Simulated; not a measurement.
ScS: frozen-core PAW against all-electron methods

```
CELL_PARAMETERS angstrom
0.00000 2.60879 2.60879
2.60879 0.00000 2.60879
2.60879 2.60879 0.00000
ATOMIC_POSITIONS crystal
Sc 0.50000 0.50000 0.50000
S 0.00000 0.00000 0.00000
```

Atom numbers follow the list: Sc1, S2.

The cell is the one relaxed in the Materials Project (mp-1476), not relaxed further here; entries there can be hypothetical.

Spin polarisation is left out, and whether a magnetic state lies lower isn't shown here.

Levels of theory: DFT, PBE, PAW with the program's default frozen-core files, scalar-relativistic; DFT, PBE, all-electron PAW with datasets made for the crystal, scalar-relativistic; DFT, PBE, all-electron LAPW, scalar-relativistic.

For PAW: a Γ-centred 11×11×11 k mesh, Fermi–Dirac smearing of 0.05 eV, cutoff 420 eV, no spin polarisation. The crystal-made all-electron datasets (AE datasets) take a cutoff of 240 eV at this cell. LAPW targets a basis error of 0.25 meV/atom. The runs share mesh, smearing and spin set-up. Plane-wave (PAW) pressures include the program's estimate of the Pulay term.

Stress and pressure are positive in compression.

Levels count from the Fermi level.

```
                      quantity     PAW  AE datasets    LAPW
                pressure (GPa)    0.03         0.04    0.04
highest filled level at Γ (eV)  -0.300       -0.300  -0.300
  lowest empty level at Γ (eV)   0.182        0.182   0.182
highest filled level at W (eV)  -5.372       -5.372  -5.372
  lowest empty level at W (eV)   0.759        0.759   0.759
```

Timing: 3 timed runs behind this (inputs of 2 atoms) needed 7.4 to 10 s of wall time each, on one thread (processor not recorded). The program was a development build.
